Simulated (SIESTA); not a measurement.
The system is CuO (Tenorite).

```
CELL_PARAMETERS angstrom
2.34465 -1.71340 0.00000
2.34465 1.71340 0.00000
-0.86055 0.00000 5.05944
ATOMIC_POSITIONS crystal
Cu 0.49680 0.00320 0.50000
Cu 0.00320 0.49680 0.00000
O 0.40560 0.57140 0.75370
O 0.57140 0.40560 0.25370
```

* Program: SIESTA 5.4.2
* Task: single point
* Functional: PBEsol
* Potentials or basis: PseudoDojo 0.4 standard (PBEsol files)
* Basis: DZP (energy shift 0.003 Ry; two zetas on semicore shells)
* Grid cutoff: 800 Ry
* Energy shift: 0.003 Ry
* k mesh: 10 × 10 × 5
* Occupations: fermi-dirac, width 0.05 eV
* Spin: no spin polarisation

On this cell: pressure -1.5 GPa; largest force 0.783 eV/Å; band gap on the k mesh none (metal or under the smearing width).

The same run follows on a disturbed copy (atoms moved at random, drawn with an rms of 0.05 Å):

```
Cu O
1.0
     2.34465   -1.71340    0.00000
     2.34465    1.71340    0.00000
    -0.86055    0.00000    5.05944
Cu O
2 2
Direct
  0.50570 0.99000 0.49524
  0.01154 0.50101 0.99728
  0.40012 0.57752 0.76099
  0.57635 0.41408 0.25814
```

Problem. What changes?

Solution. The energy (extrapolated to zero smearing) moves by +19.8 meV/atom; pressure -0.6 GPa; largest force 1.600 eV/Å; band gap on the k mesh none (metal or under the smearing width).

Forces in eV/Å, atoms in the order of the input:
```
Cu  -0.220  0.238  0.891
Cu  -1.164  0.534  0.838
O    0.943 -0.710 -1.080
O    0.442 -0.064 -0.649
```

Stress tensor (GPa, compression positive):
```
 0.52 -0.05 -3.10
-0.05 -0.95  0.79
-3.10  0.79 -1.31
```

Caveats: short orbitals over semicore shells can move pressures by several GPa; the basis of atomic orbitals isn't converged, which shifts pressures, moduli and gaps; the run has no spin polarisation; semilocal functionals often make such compounds metallic where correlation or magnetic order opens a gap, which also shifts bond lengths.

Of two timed runs behind this (PBEsol single point; inputs of 4 atoms), the shorter took 90 s of wall time and the longer 1.9 min, on one thread of Intel Xeon Platinum 8259CL (Skylake/Cascade Lake). Launch command: `siesta < CuO.fdf > CuO.out 2>&1`. The hosts were shared with other jobs.
